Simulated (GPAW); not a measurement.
# CoO (P1) in GPAW: relaxation of the atoms with PBE

Aim: the relaxation of the atoms of CoO with PBE.

Program: GPAW 26.7.0. These are calculated values, not measurements. Logs are shortened: lines on timing, memory, paths and dates and some standing lists are left out, and cuts for length are marked. The log counts tension as positive stress, the text compression.

### Step 1. The cell of the first run

The typed cell holds 2 atoms: a = 3.017 Å, b = 3.062 Å, c = 3.056 Å, α = 58.05°, β = 58.59°, γ = 59.42°.

### Step 2. Relaxation of the atoms, PBE, collinear spin, ferromagnetic start (cell sheared at random, sigma 0.03, atoms nudged by 0.01 Å)

run.py

```python
from ase import Atoms
from ase.io import write
from ase.optimize import FIRE
from ase.units import Bohr
from gpaw import GPAW, PW
from gpaw.elf import elf_from_dft_calculation

atoms = Atoms(['Co', 'O'],
              cell=[[0.04705457, 2.14560379, 2.12017641],
                    [2.19440465, 0.03223634, 2.13499464],
                    [2.17791169, 2.14392905, 0.04872931]],
              scaled_positions=[[0.00673673, 0.99672246, 0.00011005],
                                [0.49326327, 0.50327754, 0.49988995]],
              pbc=True)
atoms.set_initial_magnetic_moments([2.0, 0.0])

calc = GPAW(mode=PW(360),
            xc='PBE',
            kpts={'size': (9, 9, 9), 'gamma': True},
            occupations={'name': 'marzari-vanderbilt', 'width': 0.025},
            nbands=17,
            convergence={'density': 1e-05, 'energy': 1e-05},
            maxiter=80,
            txt='gpaw.txt')
atoms.calc = calc
opt = FIRE(atoms, trajectory='relax.traj', logfile='-')
done = opt.run(fmax=0.02, steps=40)
calc.write('gs.gpw')
write('result.traj', atoms)
print('Converged:', done)
print('Cell:', atoms.cell.cellpar().round(4))
print('Volume:', round(atoms.get_volume(), 4))
print(atoms.get_scaled_positions().round(5))

# fields on the real-space grid
write('density.cube', atoms, data=calc.get_pseudo_density() * Bohr**3)
write('potential.cube', atoms, data=calc.get_electrostatic_potential())
write('spin.cube', atoms, data=(calc.get_pseudo_density(spin=0) - calc.get_pseudo_density(spin=1)) * Bohr**3)
write('elf.cube', atoms, data=elf_from_dft_calculation(calc).data)
```

Potentials or basis: GPAW PAW data sets (gpaw-data 1.2.1), pw.

Run with:

```bash
$ OMP_NUM_THREADS=1 python run.py
```

gpaw.txt:

```text
__  _  _
 | _ |_)|_||  |
 |__||  | ||/\| - 26.7.0

Input parameters:
  mode=PW(ecut=360.0),
  convergence={'density': 1e-05, 'energy': 1e-05},
  kpts=MonkhorstPack(size=(9, 9, 9), gamma=True),
  maxiter=80,
  nbands=17,
  occupations=Occupations(name='marzari-vanderbilt', width=0.025),
  xc=XC(name='PBE')

Diagonalizing LCAO Hamiltonian
Converting LCAO to pw mode

         O
       Co

Atoms  # Å, Bohr magnetons
|   | symbol |        x |        y |        z |    initial magnetic moments |
|---|--------|----------|----------|----------|-----------------------------|
| 0 |     Co | 2.187769 | 0.046821 | 2.142286 | ( 0.0000,  0.0000,  2.0000) |
| 1 |      O | 2.216321 | 2.146300 | 2.144659 | ( 0.0000,  0.0000,  0.0000) |

Unit cell  # Å
| periodic |        x |        y |        z |  lengths |    angles |
|----------|----------|----------|----------|----------|-----------|
|      yes | 0.047055 | 2.145604 | 2.120176 | 3.016783 | 58.049145 |
|      yes | 2.194405 | 0.032236 | 2.134995 | 3.061806 | 58.587504 |
|      yes | 2.177912 | 2.143929 | 0.048729 | 3.056486 | 59.421086 |

Number of symmetries: 1
Symmetry operations  # r_c * U_cc + t_c -> r_c
|   | kind |            matrix            |
|---|------|------------------------------|
| 0 |  E   |  1, 0, 0,  0, 1, 0,  0, 0, 1 |

BZ-sampling:
  Number of BZ points: 729
  Number of IBZ points: 365

  Monkhorst-Pack size: [9, 9, 9]
  Monkhorst-Pack shift: [0, 0, 0]

K-points  # in reciprocal-cell coordinates
|     |                                coordinates |     weight |
|-----|--------------------------------------------|------------|
|   0 | (  0.00000000,   0.00000000,   0.00000000) | 0.00137174 |
|   1 | (  0.00000000,   0.00000000,   0.11111111) | 0.00274348 |
|   2 | (  0.00000000,   0.00000000,   0.22222222) | 0.00274348 |
|   3 | (  0.00000000,   0.00000000,   0.33333333) | 0.00274348 |
|   4 | (  0.00000000,   0.00000000,   0.44444444) | 0.00274348 |
|   5 | (  0.00000000,   0.11111111,  -0.44444444) | 0.00274348 |
|   6 | (  0.00000000,   0.11111111,  -0.33333333) | 0.00274348 |
|   7 | (  0.00000000,   0.11111111,  -0.22222222) | 0.00274348 |
|   8 | (  0.00000000,   0.11111111,  -0.11111111) | 0.00274348 |
|   9 | (  0.00000000,   0.11111111,   0.00000000) | 0.00274348 |
| ... |                                            |            |
| 364 | (  0.44444444,   0.44444444,   0.44444444) | 0.00274348 |

Plane wave coefficients: 311
Cutoff: 360.0 eV

Spin-components: 2 (collinear spins)
Bands:           17
Projectors:      11
Spin-degeneracy: 1
Datatype:        complex128

Parallelization:
  kpt:    1
  domain: 1
  band:   1

Density:
  Valence electrons: 15.0
  Components: 2
  Grid points: [14 14 14]
  Charge: 0.0  # |e|

Potential:
  Grid points: [14 14 14]

species:
  Co:
    name:    Cobalt
    Z:       27.0
    valence: 9
    core:    18
    charge:  0.0  # [|e|]
    compensation charges:
      type: gauss
      rc: 0.32  # [Å]
      lmax: 2
    cutoffs:
      filter: 1.87  # [Å]
      core: 2.55  # [Å]
    projectors
    | kind |    occ | energy [eV] | rcut [Å] |
    |------|--------|-------------|----------|
    |   4s |  2.000 |      -5.469 |    1.005 |
    |   4p |  0.000 |      -1.277 |    1.058 |
    |   3d |  7.000 |      -8.205 |    1.005 |
    |    s |        |      21.742 |    1.005 |
    |    p |        |      25.934 |    1.058 |
    |    d |        |      19.007 |    1.005 |

    Using partial waves for Co as LCAO basis

  O:
    name:    Oxygen
    Z:       8.0
    valence: 6
    core:    2
    charge:  0.0  # [|e|]
    compensation charges:
      type: gauss
      rc: 0.21  # [Å]
      lmax: 2
    cutoffs:
      filter: 1.17  # [Å]
      core: 0.83  # [Å]
    projectors
    | kind |    occ | energy [eV] | rcut [Å] |
    |------|--------|-------------|----------|
    |   2s |  2.000 |     -23.961 |    0.688 |
    |   2p |  4.000 |      -9.029 |    0.598 |
    |    s |        |       3.251 |    0.688 |
    |    p |        |      18.182 |    0.598 |
    |    d |        |       0.000 |    0.619 |

    Using partial waves for O as LCAO basis

Reference energy: -39943.562207  # eV

eigensolver:
  PPCG
  Converge bands: occupied
  niter=2

density mixing:
  MSR1-Mixer
  Pratt-step length: 0.05
  Maximum mixing coefficient: 0.75
  Old densities: 10
  SVD Regularization: 0.005
  Good broyden scale: 1.0
  Trust region scale: 1.0
  Backstep threshold: 4.0
  History deletion threshold: 6.0
  Fourier metric: weight=20.0, sigma=0.015

occupation numbers:
  Marzari-Vanderbilt:
    width: 0.0250  # eV

poisson solver:
  ecut: 2880.0  # eV

xc functional:
  name: PBE with 2 nearest neighbor stencil

convergence criteria:
- Maximum integral of absolute [dens]ity change: 1e-05 electrons / valence electron
- Maximum [total energy] change in last 3 cyles: 1e-05 eV / valence electron
- Maximum integral of absolute [eigenst]ate change: 4e-08 eV^2 / valence electron
maximum number of iterations: 80

SCF iterations
|iter     | |      energy | eigst |  dens |  magmom |
|---------|-|-------------|-------|-------|---------|
|iter:   1| |  -10.870118 | -0.13 |       |  +2.0015|
|iter:   2| |  -10.837360 | -2.55 | -0.94 |  +2.0262|
|iter:   3| |  -10.903937 | -2.28 | -0.97 |  +2.2942|
|iter:   4| |  -10.911358 | -2.17 | -1.16 |  +2.5046|
|iter:   5| |  -10.903779 | -2.97 | -1.55 |  +2.6008|
|iter:   6| |  -10.914972 | -2.95 | -1.68 |  +2.8127|
|iter:   7| |  -10.916013 | -3.99 | -2.09 |  +2.9062|
|iter:   8| |  -10.916236 | -5.34 | -2.75 |  +2.9046|
|iter:   9| |  -10.916425 | -5.51 | -3.02 |  +2.9076|
|iter:  10| |  -10.916600 | -5.09 | -3.20 |  +2.9146|
|iter:  11| |  -10.916649 | -6.18 | -3.30 |  +2.9140|
|iter:  12| |  -10.916713c| -5.58 | -3.48 |  +2.9162|
|iter:  13| |  -10.916740c| -5.66 | -3.53 |  +2.9161|
|iter:  14| |  -10.916742c| -6.88 | -3.84 |  +2.9154|
|iter:  15| |  -10.916744c| -6.62 | -4.13 |  +2.9160|
|iter:  16| |  -10.916744c| -7.20 | -4.36 |  +2.9159|
|iter:  17| |  -10.916744c| -7.90c| -4.59 |  +2.9159|
|iter:  18| |  -10.916744c| -7.64c| -4.85 |  +2.9159|
[... 80 lines left out ...]
SCF iterations
|iter     | |      energy | eigst |  dens |  magmom |
|---------|-|-------------|-------|-------|---------|
|iter:   1| |  -10.916808c| -5.63 |       |  +2.9159|
|iter:   2| |  -10.916808c| -7.18 | -4.01 |  +2.9159|
|iter:   3| |  -10.916807c| -7.09 | -4.04 |  +2.9159|
|iter:   4| |  -10.916807c| -8.06c| -4.33 |  +2.9160|
|iter:   5| |  -10.916807c| -8.56c| -4.23 |  +2.9159|
|iter:   6| |  -10.916807c| -8.38c| -4.88 |  +2.9159|
|iter:   7| |  -10.916807c| -8.90c| -5.42c|  +2.9159|
[... 79 lines left out ...]
SCF iterations
|iter     | |      energy | eigst |  dens |  magmom |
|---------|-|-------------|-------|-------|---------|
|iter:   1| |  -10.916924c| -5.05 |       |  +2.9159|
|iter:   2| |  -10.916924c| -6.58 | -3.72 |  +2.9159|
|iter:   3| |  -10.916921c| -6.85 | -3.75 |  +2.9159|
|iter:   4| |  -10.916921c| -7.30 | -4.06 |  +2.9160|
|iter:   5| |  -10.916921c| -7.63c| -4.45 |  +2.9160|
|iter:   6| |  -10.916921c| -7.95c| -4.68 |  +2.9160|
|iter:   7| |  -10.916921c| -8.33c| -5.05c|  +2.9160|
[... 79 lines left out ...]
SCF iterations
|iter     | |      energy | eigst |  dens |  magmom |
|---------|-|-------------|-------|-------|---------|
|iter:   1| |  -10.917073 | -4.73 |       |  +2.9160|
|iter:   2| |  -10.917072 | -6.26 | -3.56 |  +2.9160|
|iter:   3| |  -10.917068c| -6.52 | -3.59 |  +2.9160|
|iter:   4| |  -10.917067c| -6.97 | -3.90 |  +2.9160|
|iter:   5| |  -10.917067c| -7.87c| -4.33 |  +2.9161|
|iter:   6| |  -10.917067c| -7.68c| -4.53 |  +2.9161|
|iter:   7| |  -10.917067c| -8.07c| -4.91 |  +2.9161|
|iter:   8| |  -10.917067c| -8.20c| -5.26c|  +2.9161|
[... 79 lines left out ...]
SCF iterations
|iter     | |      energy | eigst |  dens |  magmom |
|---------|-|-------------|-------|-------|---------|
|iter:   1| |  -10.917230 | -4.53 |       |  +2.9161|
|iter:   2| |  -10.917229 | -6.05 | -3.46 |  +2.9161|
|iter:   3| |  -10.917221c| -6.27 | -3.49 |  +2.9161|
|iter:   4| |  -10.917220c| -6.74 | -3.83 |  +2.9162|
|iter:   5| |  -10.917220c| -8.18c| -4.35 |  +2.9162|
|iter:   6| |  -10.917220c| -7.66c| -4.58 |  +2.9162|
|iter:   7| |  -10.917220c| -8.17c| -4.80 |  +2.9162|
|iter:   8| |  -10.917220c| -8.38c| -5.19c|  +2.9162|
[... 79 lines left out ...]
SCF iterations
|iter     | |      energy | eigst |  dens |  magmom |
|---------|-|-------------|-------|-------|---------|
|iter:   1| |  -10.917370c| -4.40 |       |  +2.9162|
|iter:   2| |  -10.917368c| -5.92 | -3.40 |  +2.9162|
|iter:   3| |  -10.917358c| -6.15 | -3.43 |  +2.9163|
|iter:   4| |  -10.917357c| -6.59 | -3.76 |  +2.9163|
|iter:   5| |  -10.917357c| -8.10c| -4.27 |  +2.9164|
|iter:   6| |  -10.917357c| -7.85c| -4.40 |  +2.9163|
|iter:   7| |  -10.917357c| -8.20c| -4.76 |  +2.9163|
|iter:   8| |  -10.917357c| -8.38c| -5.12c|  +2.9164|
[... 79 lines left out ...]
SCF iterations
|iter     | |      energy | eigst |  dens |  magmom |
|---------|-|-------------|-------|-------|---------|
|iter:   1| |  -10.917472c| -4.31 |       |  +2.9163|
|iter:   2| |  -10.917470c| -5.84 | -3.36 |  +2.9164|
|iter:   3| |  -10.917457c| -6.06 | -3.39 |  +2.9164|
|iter:   4| |  -10.917456c| -6.52 | -3.73 |  +2.9165|
|iter:   5| |  -10.917456c| -8.03c| -4.23 |  +2.9165|
|iter:   6| |  -10.917456c| -8.08c| -4.36 |  +2.9165|
|iter:   7| |  -10.917456c| -8.18c| -4.72 |  +2.9165|
|iter:   8| |  -10.917456c| -8.36c| -5.08c|  +2.9165|
[... 51 lines left out ...]
Forces  # eV/Ang
|        x |        y |        z |
|----------|----------|----------|
| -0.00064 | -0.01584 | -0.00167 |  # Co   0
|  0.00022 |  0.01632 |  0.00175 |  # O    1

# Writing to gs.gpw (mode='')
```

It took 4.3 min on 1 thread of Intel Xeon 6975P-C (Granite Rapids), shared host; peak memory 0.22 GiB.

These settings aren't checked as converged: the numbers below hold their error.

Results:

```
Free energy                  : -10.9175 eV
Energy gained by relaxing    : 0.4 meV/atom
Ionic steps                  : 7
Largest force after relaxing : 0.016 eV/Å
Band gap on the k mesh       : none (metal or under the smearing width)
Net moment                   : 2.92 μB per cell
Site moments                 : Co +2.51; O +0.22 μB
```

Caveat: the cutoff is short for stress and forces, so pressures can be off by a GPa or more; each step starts from the last one's moments, so a moment once lost doesn't come back; the real-space grid changes only in steps as the cell moves; this smearing can pin the Fermi level at a band edge; a cell with one magnetic atom can't hold antiferromagnetic order, which such compounds often take; semilocal functionals often make such compounds metallic where correlation or magnetic order opens a gap, which also shifts bond lengths.
